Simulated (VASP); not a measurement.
# BaS in VASP: relaxing the cell

Aim: the equilibrium cell of BaS (rocksalt) with PBE.

Program: VASP 6.6.1. PAW datasets, plane waves, zero pressure. Computed at 0 K without zero-point motion; spin polarisation is off.

**The experiment to reproduce.**

Barium sulfide (BaS), rock-salt phase: experimental values

The values concern crystalline BaS in the rock-salt structure (Fm-3m), the stable form at ambient pressure. All except the X-ray emission energy are compiled in reference works and serve as general benchmarks, not as fine tests.

The cubic cell edge is 6.3875 Å at 294.15 K [5]; other compiled values are 6.384 Å [3] and 6.39 Å [4]. Thermal expansion makes the room-temperature edge larger than that of a static lattice at zero kelvin, by roughly 0.01–0.02 Å, and zero-point motion adds a smaller expansion. The compiled density is 4.25 g/cm³ [14], slightly below the value of about 4.3 g/cm³ that the cell edge implies.

The standard enthalpy of formation from the elements is −460.2 kJ/mol at 298 K [7], also compiled as −460 kJ/mol [8] and −460.0 kJ/mol [9]. The standard entropy is 78.2 ± 1.3 J/(K mol) at 298 K [1], with the same central value in a second work [2]. The molar heat capacity Cp is 49.4 J/(K mol) at 298.15 K [12].

At 2 K, the indirect gap from the valence band at Γ to the conduction band at X is 3.806 eV, and the direct gaps are 3.941 eV at X and 5.229 eV at Γ [3]. These are optical energies, probably of excitonic structures, so the corresponding quasiparticle gaps should be somewhat larger. A band gap of 3.78 eV is also compiled [11]. The excitonic absorption edge, read at the point of maximum slope, lies at approximately 4 eV [10]. Exciton binding places such an edge below the corresponding quasiparticle gap, and zero-point motion is expected to lower it further relative to a static-lattice calculation.

For the infrared-active mode, one work gives TO and LO wavenumbers of 158 and 230 cm⁻¹ [6], another 150 and 246 cm⁻¹ from infrared reflection [3]. The LO–TO splitting is thus 72 or 96 cm⁻¹. The static dielectric constant from infrared reflection is 11.3 [3].

In soft X-ray emission at the S L2,3 edge, a feature at about 147.1 ± 0.1 eV is assigned to emission involving bands derived from Ba 5p, after alignment of the measured and calculated energy scales [15]. The sample was commercial 99.7% powder, pressed on carbon tape and handled without air exposure. This is an absolute emission energy, not a depth below the valence band maximum.

Three values call for caution. A doublet splitting of 0.17 eV at the absorption edge is ascribed to the Γ exciton [10], but the edge lies near the direct gap at X, far below that at Γ, so the label is doubtful. An old cohesive energy of 226 kcal/mol, relative to neutral atoms [16], exceeds the roughly 220 kcal/mol implied by the formation enthalpy and usual atomization data. The dielectric constant of 19.27 at 1 MHz [13] is an old value, well above the later 11.3, and is unsuitable as a benchmark.

Sources

[1] a printed reference work, on thermochemical data of barium and beryllium compounds
[2] a printed reference work, on standard thermodynamic properties of inorganic substances
[3] a printed reference work, on optical properties of alkaline earth chalcogenide phosphors
[4] a printed reference work, on common cubic crystal structures and lattice constants
[5] a printed reference work, on lattice parameters of rock-salt type crystals
[6] a printed reference work, on refractive indices and optical phonon modes of crystals
[7] a printed reference work, on standard thermochemical data of inorganic substances
[8] a printed reference work, on thermodynamic functions of common elements and compounds
[9] a printed reference work, on standard thermodynamic data of inorganic compounds
[10] a printed reference work, on vacuum ultraviolet spectra of alkaline-earth sulphides
[11] a printed reference work, on electroluminescence in alkaline earth sulphide phosphors
[12] a printed reference work, on standard thermochemical properties of inorganic substances
[13] a printed reference work, on properties of refractory silicides, sulfides and tellurides
[14] a printed reference work, on physical properties of inorganic compounds
[15] "Satellite-Dominated Sulfur L2,3 X-ray Emission of Alkaline Earth Metal Sulfides" (2023, doi:10.1021/acsomega.2c07228)
[16] a printed reference work, on cohesive energies of ionic crystals

The values used for the comparison:

“High temperature equilibrium of 3D and 2D chalcogenide perovskites”, 2022, arxiv:2212.01429 quotes, for a bulk crystal of BaS: lattice constant a 6.387 Å.

The results are compared with them further down.

### Step 1. The cell

It is cubic, Fm-3m (No. 225); a = 6.523 Å in the conventional setting, 34.69 Å³ an atom. Ba has 6 S at 3.26 Å; S has 6 Ba at 3.26 Å.

The structure in full:

```
CELL_PARAMETERS angstrom
0.00000 3.26125 3.26125
3.26125 0.00000 3.26125
3.26125 3.26125 0.00000
ATOMIC_POSITIONS crystal
Ba 0.00000 0.00000 0.00000
S 0.50000 0.50000 0.50000
```

### Step 2. Relaxation with PBE

INCAR

```
ENCUT = 600.000000
SIGMA = 0.020000
EDIFF = 1.00e-07
EDIFFG = -5.00e-03
GGA = PE
PREC = Accurate
IBRION = 2
ISIF = 3
ISMEAR = -1
NBANDS = 15
NELM = 120
NSW = 40
LASPH = .TRUE.
LCHARG = .FALSE.
LWAVE = .FALSE.
LREAL = .FALSE.
```

KPOINTS

```
KPOINTS created by Atomic Simulation Environment
0
Gamma
6 6 6
0 0 0
```

POSCAR

```
Ba S
 1.0000000000000000
     0.0000000000000000    3.2612530000000000    3.2612530000000000
     3.2612530000000000    0.0000000000000000    3.2612530000000000
     3.2612530000000000    3.2612530000000000    0.0000000000000000
 Ba  S
   1   1
Cartesian
  0.0000000000000000  0.0000000000000000  0.0000000000000000
  3.2612530000000000  3.2612530000000000  3.2612530000000000
```

Potentials: the recommended PBE PAW datasets, 16 valence electrons in the neutral cell.

On the command line:

```
$ mpirun -np 1 vasp_std
```

The first run moved the cell so far that it was started again from its end, on a fresh basis. The second run's POSCAR:

```
Ba S
 1.0000000000000000
     0.0000000000000000    3.2284741404073976    3.2284741404073976
     3.2284741404073976    0.0000000000000000    3.2284741404073976
     3.2284741404073976    3.2284741404073976    0.0000000000000000
 Ba  S
   1   1
Cartesian
  0.0000000000000000  0.0000000000000000  0.0000000000000000
  3.2284741404073976  3.2284741404073976  3.2284741404073976
```

The files below are the second run's.

Printed to the terminal (iteration lines stand in OSZICAR):

```text
POSCAR found type information on POSCAR BaS
 POSCAR found :  2 types and       2 ions
 LDA part: xc-table for (Slater+PW92), standard interpolation
 POSCAR, INCAR and KPOINTS ok, starting setup
 FFT: planning ... GRIDC
 FFT: planning ... GRID_SOFT
 FFT: planning ... GRID
 WAVECAR not read
 WARNING: random wavefunctions but no delay for mixing, default for NELMDL
 entering main loop
 curvature:   0.00 expect dE= 0.000E+00 dE for cont linesearch  0.000E+00
 search vector abs. value=  0.376E-08
 reached required accuracy - stopping structural energy minimisation
```

OSZICAR:

```text
N       E                     dE             d eps       ncg     rms          rms(c)
DAV:   1     0.918109141516E+02    0.91811E+02   -0.72853E+03   480   0.102E+03
DAV:   2    -0.473289450248E+01   -0.96544E+02   -0.87686E+02   680   0.174E+02
DAV:   3    -0.105747289951E+02   -0.58418E+01   -0.57898E+01   659   0.453E+01
DAV:   4    -0.106858774718E+02   -0.11115E+00   -0.11112E+00   619   0.621E+00
DAV:   5    -0.106873646548E+02   -0.14872E-02   -0.14872E-02   658   0.608E-01    0.462E+00
DAV:   6    -0.101751301766E+02    0.51223E+00   -0.70458E-01   557   0.501E+00    0.314E+00
DAV:   7    -0.101783661689E+02   -0.32360E-02   -0.18939E-01   635   0.245E+00    0.209E+00
DAV:   8    -0.101925818111E+02   -0.14216E-01   -0.24863E-02   515   0.116E+00    0.198E-01
DAV:   9    -0.101935241851E+02   -0.94237E-03   -0.34587E-03   613   0.446E-01    0.172E-01
DAV:  10    -0.101944243972E+02   -0.90021E-03   -0.10330E-03   515   0.221E-01    0.445E-02
DAV:  11    -0.101945367440E+02   -0.11235E-03   -0.14902E-04   606   0.765E-02    0.150E-02
DAV:  12    -0.101945400174E+02   -0.32734E-05   -0.84141E-06   557   0.187E-02    0.283E-03
DAV:  13    -0.101945398609E+02    0.15655E-06   -0.53211E-07   628   0.482E-03    0.203E-03
DAV:  14    -0.101945400022E+02   -0.14132E-06   -0.59155E-08   408   0.195E-03    0.490E-04
DAV:  15    -0.101945399691E+02    0.33137E-07   -0.11628E-08   345   0.755E-04
   1 F= -.10194540E+02 E0= -.10194540E+02  d E =-.101945E+02
```

From OUTCAR:

```text
k-points           NKPTS =     16   k-points in BZ     NKDIM =     16   number of bands    NBANDS=     15

   NELECT =      16.0000    total number of electrons

   dimension x,y,z NGX =    36 NGY =   36 NGZ =   36
   dimension x,y,z NGXF=    72 NGYF=   72 NGZF=   72

  energy-cutoff  :      600.00
  volume of cell :       67.30
      direct lattice vectors                 reciprocal lattice vectors
     0.000000000  3.228474140  3.228474140    -0.154871923  0.154871923  0.154871923
     3.228474140  0.000000000  3.228474140     0.154871923 -0.154871923  0.154871923
     3.228474140  3.228474140  0.000000000     0.154871923  0.154871923 -0.154871923

 k-points in reciprocal lattice and weights: KPOINTS created by Atomic Simulation Env
   0.00000000  0.00000000  0.00000000       0.005
   0.16666667  0.00000000  0.00000000       0.037
   0.33333333  0.00000000  0.00000000       0.037
   0.50000000  0.00000000  0.00000000       0.019
   0.16666667  0.16666667  0.00000000       0.028
   0.33333333  0.16666667  0.00000000       0.111
   0.50000000  0.16666667  0.00000000       0.111
  -0.33333333  0.16666667  0.00000000       0.111
[... 8 more k-points ...]

 E-fermi :   1.7603

 k-point     1 :       0.0000    0.0000    0.0000
  band No.  band energies     occupation
      1     -24.8900      2.00000
      2      -9.9499      2.00000
      3      -9.9499      2.00000
      4      -9.9499      2.00000
      5      -9.0219      2.00000
      6       1.2890      2.00000
      7       1.2890      2.00000
      8       1.2890      2.00000
      9       4.7331      0.00000
     10       5.1508      0.00000
     11       5.1508      0.00000
     12       5.1508      0.00000
     13       6.0429      0.00000
     14       6.0429      0.00000
     15       9.9664      0.00000

 k-point     2 :       0.1667    0.0000    0.0000
  band No.  band energies     occupation
      1     -24.8806      2.00000
      2     -10.3254      2.00000
      3      -9.9588      2.00000
      4      -9.9588      2.00000
      5      -8.6232      2.00000
      6       0.6583      2.00000
      7       0.9673      2.00000
      8       0.9673      2.00000
      9       5.1727      0.00000
     10       5.5439      0.00000
     11       5.5439      0.00000
     12       5.6993      0.00000
     13       6.7812      0.00000
     14       6.7812      0.00000
     15      10.9789      0.00000

 k-point     3 :       0.3333    0.0000    0.0000
  band No.  band energies     occupation
      1     -24.8616      2.00000
      2     -10.7756      2.00000
      3      -9.9763      2.00000
      4      -9.9763      2.00000
      5      -8.1229      2.00000
      6      -0.2224      2.00000
      7       0.4687      2.00000
      8       0.4687      2.00000
      9       5.7090      0.00000
     10       6.5849      0.00000
     11       6.5849      0.00000
     12       7.1272      0.00000
     13       8.4509      0.00000
     14       8.4509      0.00000
     15      11.4382      0.00000

 k-point     4 :       0.5000    0.0000    0.0000
  band No.  band energies     occupation
      1     -24.8521      2.00000
      2     -10.9477      2.00000
      3      -9.9850      2.00000
      4      -9.9850      2.00000
      5      -7.9234      2.00000
      6      -0.5776      2.00000
      7       0.2631      2.00000
      8       0.2631      2.00000
      9       6.7195      0.00000
     10       6.8801      0.00000
     11       7.4715      0.00000
     12       7.4715      0.00000
     13       9.9657      0.00000
     14       9.9658      0.00000
     15      10.1631      0.00000

[... the tables of k-points 5 to 16 left out ...]

  Total        0.0002250      0.0002250      0.0002250      0.0000000     -0.0000000      0.0000000
  in kB        0.0053573      0.0053573      0.0053573      0.0000000     -0.0000000      0.0000000
  external PRESSURE =       0.0053573 kB  Pullay stress =       0.0000000 kB

 POSITION                                       TOTAL-FORCE (eV/Angst)
 -----------------------------------------------------------------------------------
      0.00000      0.00000      0.00000         0.000000      0.000000      0.000000
      3.22847      3.22847      3.22847        -0.000000     -0.000000     -0.000000
 -----------------------------------------------------------------------------------
    total drift:                                0.000000      0.000000      0.000000

  FREE ENERGIE OF THE ION-ELECTRON SYSTEM (eV)
  ---------------------------------------------------
  free  energy   TOTEN  =       -10.1945399691 eV

  energy  without entropy=      -10.1945399691  energy(sigma->0) =      -10.19453997
```

CONTCAR

```
Ba S
   1.00000000000000
     0.0000000000000000    3.2284741404073976    3.2284741404073976
     3.2284741404073976    0.0000000000000000    3.2284741404073976
     3.2284741404073976    3.2284741404073976    0.0000000000000000
  Ba              S
     1     1
Direct
     0.0000000000000000    0.0000000000000000    0.0000000000000000
     0.5000000000000000    0.5000000000000000    0.5000000000000000

  0.00000000E+00  0.00000000E+00  0.00000000E+00
  0.00000000E+00  0.00000000E+00  0.00000000E+00
```

Wall time 8.2 s (1 MPI rank of Intel Xeon 6975P-C, shared host); peak memory 0.21 GiB.

|  | before | after | change |
| --- | --- | --- | --- |
| a (Å) | 6.523 | 6.457 | -1.01 % |
| volume (Å³/atom) | 34.686 | 33.651 | -2.99 % |
| shortest distance (Å) | 3.261 | 3.228 | -1.01 % |
| space group | Fm-3m | Fm-3m | same |

### Step 3. The relaxed cells

```
level  a (Å)  volume (Å³/atom)  space group
  PBE  6.457            33.651        Fm-3m
```

What this shows: The PBE run changed the volume by -3.0 % from its own start of 34.69 Å³/atom. A measured a is 6.387 Å (quoted in “High temperature equilibrium of 3D and 2D chalcogenide perovskites”, 2022, arxiv:2212.01429); the misses are PBE +1.1 %.
